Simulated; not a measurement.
# Rb₂S: what symmetry allows forces and stress to be

```
CELL_PARAMETERS angstrom
6.11999 -0.06171 -0.05961
-3.11344 5.26922 0.05961
-0.08060 0.04654 8.12066
ATOMIC_POSITIONS crystal
Rb 0.00706 0.99294 0.99606
Rb 0.99942 0.00058 0.48911
Rb 0.67048 0.32952 0.24134
Rb 0.33013 0.66987 0.75651
S 0.32342 0.67658 0.26752
S 0.66949 0.33051 0.74946
```

Computed with DFT PBE, scalar-relativistic, plane waves, PAW.

Cutoff 420 eV; k points 6×6×4 on the computed 6-atom cell (Γ-centred); Gaussian smearing, width 0.02 eV; no spin polarisation.

This distorted cell has space group Cm, with 2 operations.

Task: Without a calculation: in which directions can each atom feel a force?

Result: A force must be left unchanged by every operation that keeps its atom in place, so it lies in the space that those operations leave fixed. Atoms that the group maps onto each other feel forces of one size.
| atom | site symmetry | operations at the site | equivalent to atom | allowed force (Cartesian) |
| --- | --- | --- | --- | --- |
| Rb1 | m | 2 | 1 | in the plane normal to (0.50, 0.87, 0.00) |
| Rb2 | m | 2 | 2 | in the plane normal to (0.50, 0.87, 0.00) |
| Rb3 | m | 2 | 3 | in the plane normal to (0.50, 0.87, 0.00) |
| Rb4 | m | 2 | 4 | in the plane normal to (0.50, 0.87, 0.00) |
| S5 | m | 2 | 5 | in the plane normal to (0.50, 0.87, 0.00) |
| S6 | m | 2 | 6 | in the plane normal to (0.50, 0.87, 0.00) |

That leaves 12 independent force components of 18, tied by 2 conditions that the forces sum to zero, so 10 remain. A relaxation in this cell that keeps the symmetry moves the atoms in these directions alone.

Task: And the stress tensor?

Result: It must be invariant under the point group, which leaves 4 independent components. Linear relations between components hold in this frame.

Task: Do the computed values obey this?

Result: Yes. Forces (eV/Å):
```
Rb1  0.017 -0.010 -0.051
Rb2  0.010 -0.005  0.070
Rb3 -0.021  0.012  0.060
Rb4  0.020 -0.012 -0.123
S5   0.058 -0.033 -0.132
S6  -0.083  0.048  0.175
```

Stress (GPa, compression positive, xx yy zz yz xz xy): -3.17 -2.97 -1.37 -0.07 0.12 0.17. The program imposes the same operations on density, forces and stress, so this confirms the analysis and is no independent test of the calculation.

Cost: 1 run of about 0.42 core-minutes, on Arm Neoverse V2 (shared hosts).